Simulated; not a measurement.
Si: the effect of dispersion

Si:

```xyz
2
Lattice="0.0000 2.7219 2.7219 2.7219 0.0000 2.7219 2.7219 2.7219 0.0000" Properties=species:S:1:pos:R:3 pbc="T T T"
Si    2.7219    2.7219    2.7219
Si    4.0828    4.0828    4.0828
```

Alike in all runs:

```yaml
Program: an electronic-structure code
Task: relaxation of cell and atoms
Functional: revPBE
Potentials_or_basis: built-in PAW
Cutoff: "420 eV (not typed: the program's choice for these potentials)"
k_mesh: 8 × 8 × 8
Occupations: fermi-dirac, width 0.05 eV
Spin: no spin polarisation
```

Each run relaxes the cell or the atoms first.

```tsv
dispersion	gap on the mesh (eV)	relaxed volume (Å³/atom)
none	?	?
D3(BJ)	0.62	19.62
D4	0.62	19.62
```

Task: What does the run with dispersion none give?

Result: gap on the mesh 0.71 eV; relaxed volume 20.72 Å³/atom.

Caveats: the plane-wave basis is chosen anew once the cell has moved, so the energies of steps on either side of that aren't comparable; the PAW data sets come from PBE, with cores solved anew for the run's functional, which leaves a small shift of forces and pressure.

A k mesh can miss the band edges.

Wall-clock times with 2 atoms in the input: revPBE+D3(BJ) cell relaxation, 1.1 s; revPBE cell relaxation, 1.2 s; revPBE+D4 cell relaxation, 1.5 s. They ran on 2 threads of Intel Xeon 6975P-C (Granite Rapids). Each time covers all that its run computed. The hosts were shared, and the program was a development build.
